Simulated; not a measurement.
Space group I4_1/amd:1 (No. 141). a = 4.718 Å, b = 4.718 Å, c = 14.610 Å, α = 90.00°, β = 90.00°, γ = 90.00°
```csv
atom,site,symmetry,x,y,z
Ba,4a,-4m2,0.0000,0.0000,0.0000
Ge,8e,2mm.,0.0000,0.0000,0.4162
```

Equation of state of this BaGe2 structure (not necessarily the ground state), with shape and atoms relaxed at each volume where symmetry leaves them free. It has no gap at any of these volumes. Theory: DFT PBEsol, scalar-relativistic, plane waves, PAW.

Cutoff 420 eV; k points 10×10×10 on the computed 6-atom cell (Γ-centred); Gaussian smearing, width 0.10 eV; no spin polarisation.

```tsv
V (Å³/atom)	E − E(largest V) (meV/atom)	P (GPa)
25.475	2.91	3.17
26.288	-8.71	1.46
27.101	-12.32	0.00
27.914	-9.08	-1.24
28.727	0.00	-2.30
```

Q: Fit a third-order Birch–Murnaghan equation to E(V).

A: V0 = 27.10 Å³/atom, B0 = 45 GPa, B0' = 4.2.

Spin-orbit coupling is left out, which matters for the bands of heavy elements.

Timing: 5 of the runs behind this (inputs of 6 atoms) took 3 to 3.5 min of wall time each (median 3.3 min), on one thread of Arm Neoverse V1 or Arm Neoverse V2. The hosts were shared with other jobs. The program was a development build.
